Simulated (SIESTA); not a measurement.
Crystal: WO3.

```
W O
1.0
     7.29800    0.00000    0.00000
    -3.64900    6.32025    0.00000
     0.00000    0.00000    3.89900
W O
3 9
Cartesian
  -1.8245 3.1601 0.0000
  1.8245 3.1601 0.0000
  3.6490 0.0000 0.0000
  2.3208 1.3399 0.0000
  -1.3282 4.9804 0.0000
  3.6490 3.6405 0.0000
  1.3282 4.9804 0.0000
  4.9772 1.3399 0.0000
  0.0000 2.6798 0.0000
  -1.8245 3.1601 1.9495
  1.8245 3.1601 1.9495
  3.6490 0.0000 1.9495
```

Program: SIESTA 5.4.2. Alike in all runs: task single point; no spin polarisation; cell as given; smearing fermi-dirac 0.05 eV; grid cutoff 800 Ry; energy shift 0.003 Ry.

Q: Order these runs on this cell by their pressure, lowest first.
A. level LDA; potentials or basis PseudoDojo 0.4 standard (LDA files), DZP (energy shift 0.003 Ry; two zetas on semicore shells); k mesh 3 × 3 × 5
B. level PBEsol; potentials or basis PseudoDojo 0.4 standard (PBEsol files), DZP (energy shift 0.003 Ry; two zetas on semicore shells); k mesh 3 × 3 × 5
C. level PBE; potentials or basis PseudoDojo 0.4 standard (PBE files), DZP (energy shift 0.003 Ry; two zetas on semicore shells); k mesh 4 × 4 × 7

A: A (1.1 GPa), B (6.0 GPa), C (10.7 GPa).

Caveats: short orbitals over semicore shells can move pressures by several GPa; the basis of atomic orbitals isn't converged, which shifts pressures, moduli and gaps.

Wall-clock times with 12 atoms in the input: LDA single point, 70 s; PBEsol single point, 76 s; PBE single point, 91 s. They ran on one thread of Intel Xeon 6975P-C (Granite Rapids). Launch command of the longest: `siesta WO3.fdf > WO3.out 2>&1`. The times give a sense of scale, and aren't a controlled comparison. The hosts were shared with other jobs, which can slow a run.
